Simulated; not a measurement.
Runs of the program on LaBi. It takes space group Fm-3m (No. 225, cubic). Conventional cell: a = 6.565 Å, b = 6.565 Å, c = 6.565 Å, α = 90.00°, β = 90.00°, γ = 90.00°. Bi (site symmetry m-3m) has 6 La at 3.28 Å as nearest neighbours. Around La (site symmetry m-3m) lie 6 Bi at 3.28 Å.

```tsv
task	level	potentials or basis	spin	U	cell	k mesh	cutoff (eV)	basis error allowed	pressure (GPa)	V0 of scaled cells (Å³/atom)	relaxed volume (Å³/atom)	B0 (GPa)
band structure	LDA	all-electron LAPW, scalar-relativistic	off	-	as given	5 × 5 × 5	163	0.001 eV/atom	-1.4	-	-	-
relaxation of cell and atoms	BLYP+D3(BJ)	all-electron LAPW, scalar-relativistic	off	-	relaxed	7 × 7 × 7	-	0.001 eV/atom	0.0	-	35.55	-
relaxation of cell and atoms	BLYP	all-electron LAPW, scalar-relativistic	off	-	relaxed	7 × 7 × 7	-	0.001 eV/atom	0.0	-	39.17	-
relaxation of cell and atoms	LDA	all-electron LAPW, relativistic spinors	SOC, no magnetisation	-	relaxed	5 × 5 × 5	-	0.001 eV/atom	0.0	-	(a)	-
relaxation of cell and atoms	PBEsol+D3(BJ)	all-electron LAPW, scalar-relativistic	off	-	relaxed	7 × 7 × 7	-	0.001 eV/atom	0.0	-	(b)	-
density of states	LDA+U	all-electron LAPW, scalar-relativistic	off	La f U = 8 eV	as given	7 × 7 × 7	163	0.001 eV/atom	-0.8	-	-	-
relaxation of cell and atoms	PBEsol+D4	all-electron LAPW, scalar-relativistic	off	-	relaxed	7 × 7 × 7	-	0.001 eV/atom	0.0	-	34.61	-
band structure	PBEsol	all-electron LAPW, non-relativistic	off	-	as given	7 × 7 × 7	162	0.001 eV/atom	3.3	-	-	-
band structure	PBEsol	all-electron LAPW, relativistic spinors	SOC, no magnetisation	-	as given	5 × 5 × 5	165	0.001 eV/atom	-0.5	-	-	-
equation of state	PBEsol	all-electron LAPW, scalar-relativistic	off	-	as given	7 × 7 × 7	-	0.0005 eV/atom	-	35.27	-	53
equation of state	LDA	all-electron LAPW, scalar-relativistic	off	-	as given	7 × 7 × 7	-	0.001 eV/atom	-	34.39	-	57
relaxation of cell and atoms	PBEsol	all-electron LAPW, scalar-relativistic	off	-	relaxed	7 × 7 × 7	-	0.001 eV/atom	0.0	-	35.27	-
```

Alike in all rows: smearing fermi-dirac 0.05 eV.

Question: Fill in the values left out.

Answer: (a) 34.17; (b) 33.77.

Caveats: spin-orbit coupling is left out, which moves the levels of the heavy elements (some runs); the k mesh is thin for a metal, which can move the energy by tens of meV per atom (some runs); the volume moved by +11 % from the deposited cell, more than functionals usually miss (some runs); U is the effective U less J, on atomic orbitals that reach past the spheres (some runs); U without spin polarisation on a metal has little footing (some runs); the U is typed as a test and isn't derived for this compound (some runs); relativity is left out, which matters for the heavier elements (some runs).

Not every run made on this cell is shown here.

Run times: 12 timed runs behind this (inputs of 2 atoms) needed 5 to 93 s of wall time each (median 12 s), on 2 threads of various AMD EPYC, Arm Neoverse and Intel Xeon processors. Of these: LDA band structure, 6.2 s; PBEsol+D4 cell relaxation, 9.6 s; BLYP+D3(BJ) cell relaxation, 12 s; PBEsol band structure with spin-orbit coupling, 13 s; PBEsol equation of state, 26 s; LDA cell relaxation with spin-orbit coupling, 93 s. Launch command of the longest: `dft run input.yaml --threads 2 --pin off --max-ram 6144MiB --backend cpu --events-out ev --progress --plain --runs-dir out`. Each time covers all that its run computed. The hosts were shared with other jobs. The program was a development build.
